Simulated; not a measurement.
This input for MgO was spoiled on purpose:

```yaml
crystal:
  lattice:
    - [0.0, 2.1275072717, 2.1275072717]
    - [2.1275072717, 0.0, 2.1275072717]
    - [2.1275072717, 2.1275072717, 0.0]
  atoms:
    - { symbol: mg, position: [0.0, 0.0, 0.0] }
    - { symbol: O, position: [0.5, 0.5, 0.5] }
basis:
  ecutwfc: 420
  ecutrho_ratio: 4
kpoints:
  mp_grid: { grid: [14, 14, 14] }
hamiltonian:
  xc: pbe
scf:
  occupations: { method: gaussian, width: 0.05 }
  max_iter: 75
output:
  forces: true
  stress: true
```

Launched as:
```sh
dft run input.yaml --threads 4 --pin off --max-ram 7168MiB --backend cpu --events-out ev --progress --plain --runs-dir out
```

What is wrong with it?

An unknown element. Against the sound input: crystal.atoms[0].symbol: "Mg" → "mg" (the cap on iterations is only a precaution).

What the program printed:

```
Error: YAML parse error: error: line 7 column 17: `mg` is not an element symbol (H … Og, case-exact)
```

The input was refused before any iteration. It ran for 0.04 s on 4 threads of Arm Neoverse N1, on a shared host, peak memory 0.02 GiB. The run before the change (PBE, 420 eV, 14×14×14 mesh) gave:

```tsv
run	P (GPa)	gap on the mesh (eV)	cell moment (μB)	largest force component (eV/Å)
sound	-0.1	4.45	–	0.000
```

The chain of runs began from a measured cell (COD), expanded in volume. Of that entry: the cell was measured well above room temperature.

Of that run: Semilocal functionals underestimate band gaps, commonly by a third or more.
